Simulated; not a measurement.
## CaZn2P2, settings compared

Launch command:

```bash
dft run input.yaml --threads 1 --pin off --max-ram 2560MiB --backend cpu --events-out ev --progress --plain --runs-dir out
```

The input file (plane waves):

```yaml
crystal:
  lattice:
    - [2.000515, 3.464992, 0.0]
    - [-2.000515, 3.464992, 0.0]
    - [0.0, 0.0, 6.773411]
  atoms:
    - { symbol: Zn, position: [0.3333, 0.3334, 0.6318] }
    - { symbol: Zn, position: [0.6667, 0.6666, 0.3682] }
    - { symbol: P, position: [0.3333, 0.3334, 0.2606] }
    - { symbol: P, position: [0.6667, 0.6666, 0.7394] }
    - { symbol: Ca, position: [0.0, 0.0, 0.0] }
  symmetry: { tolerance: 0.0003 }
kpoints:
  mp_grid: { grid: [5, 5, 3], shift: [0, 0, 0] }
magnetization:
  spin_polarized: false
scf:
  occupations: { method: fermi_dirac }
hamiltonian:
  pseudopotentials: { kind: paw }
  xc: pbe
basis:
  ecutwfc: 420
output:
  forces: true
  stress: true
  eigenvalues: true
  write_density: true
  write_potential: true
  elf: true
  volumetric_format: npy
```

Origin of the cell: a database entry, scaled a little.

The smearing width isn't typed, so it takes its default of 0.1 eV.

Output of this run (shortened):

```
SCF iter   1: F=—  HF=-9969.821364 eV  Δρ=1.14e-3  dr2=1.54e-3
SCF iter   2: F=—  HF=-9969.820841 eV  Δρ=7.78e-4  dr2=7.06e-4
SCF iter   3: F=—  HF=-9969.820879 eV  Δρ=4.07e-4  dr2=1.34e-4
SCF iter   4: F=—  HF=-9969.820872 eV  Δρ=1.67e-4  dr2=3.85e-5
SCF iter   5: F=—  HF=-9969.820856 eV  Δρ=9.01e-5  dr2=9.32e-6
SCF iter   6: F=—  HF=-9969.820859 eV  Δρ=1.47e-5  dr2=3.12e-7
SCF iter   7: F=-9969.820859 eV  HF=-9969.820859 eV  Δρ=3.90e-6  dr2=2.17e-8
SCF 1 converged in 7 iterations: F = -9969.820859 eV  dr2 = 2.17e-8
SCF converged after 7 iterations
Free energy (F): -9969.820859 eV
Harris-Foulkes:  -9969.820859 eV  (|F-HF|=1.39e-8)
Internal energy: -9969.819573 eV  (E = F + TS)
E sigma→0 (E₀):  -9969.820216 eV
Entropy (-TS):   -0.001287 eV (-0.257 meV/atom)
Fermi energy:    9.125649 eV
--- Per-component energies (eV) ---
  E_band       = -51.488685
  E_kinetic    = 683.728518
  E_local      = -4586.882631  (includes V_loc(G=0)·N_el)
  E_nonlocal   = 1356.018354
  E_hartree    = 1882.008350
  E_xc         = -537.603862
  E_vxc        = -400.641104  (∫ρ·V_xc dr)
  E_paw        = -5649.538938  (= ΣΔE_a)
  E_vpaw       = -867.728371  (= ΣTr[D̂ρ^β])
  E_aug_tail   = -0.000740  (compensation charges beyond the density's cutoff)
  E_ewald      = -3117.548624
  E_smearing   = -0.001287  (= −TS)
  Σ components = -9969.820859   (vs F -9969.820859, Δ=0.00e0)
--- Forces (eV/Å), atoms counted from 1 ---
  atom   1  Zn     0.000000    -0.000000     0.049168
  atom   2  Zn    -0.000000     0.000000    -0.049168
  atom   3  P      0.000000    -0.000000    -0.030645
  atom   4  P      0.000000     0.000000     0.030645
  atom   5  Ca     0.000000     0.000000     0.000000
  max |Σ_I F_I| component: 1.85e-17 eV/Å
--- Stress (GPa, compression-positive) ---
        2.347375       0.000000      -0.000000
        0.000000       2.347375       0.000000
       -0.000000       0.000000       1.916386
  P = ⅓ Tr σ = 2.2037 GPa (22.037 kbar)
```

The same input was run again with these changes:

1. `hamiltonian.dispersion` default → d4; `hamiltonian.xc` pbe → pbesol
2. `scf.initial_density.chi_scale` default → 0.3; `scf.eigensolver.kind` default → davidson; `basis.precision` default → f64
3. `basis.ecutwfc` 420 → "300 eV"
4. `kpoints.mp_grid.grid` [5, 5, 3] → [1, 1, 1]; `scf.max_iter` default → 50

| run | end | SCF iterations | P (GPa) | max force component (eV/Å) | moment (μB) | ΔE(σ→0) (meV/atom) |
| --- | --- | --- | --- | --- | --- | --- |
| base | converged | 7 | 2.20 | 0.049 | – | 0 |
| 1 | converged | 8 | -2.62 | 0.091 | – | – |
| 2 | converged | 12 | 2.20 | 0.049 | – | 0.00 |
| 3 | converged | 7 | 2.38 | 0.061 | – | 64.93 |
| 4 | converged | 10 | 27.00 | 1.663 | – | 3330.17 |

Energies are compared only where functional, datasets, charge and starting cell are the same.

Not properties of the system: run 3 (too coarse or loose: `basis.ecutwfc` = "300 eV"), run 4 (one k-point for a small cell).

Run 3: the cutoff lies below the datasets' advice.
Run 4: the k mesh is coarse if the cell is a metal.

The base run ran for 2.9 s on 1 thread of Arm Neoverse V1, with other jobs on the host, peak memory 0.35 GiB, from the program's own first density.
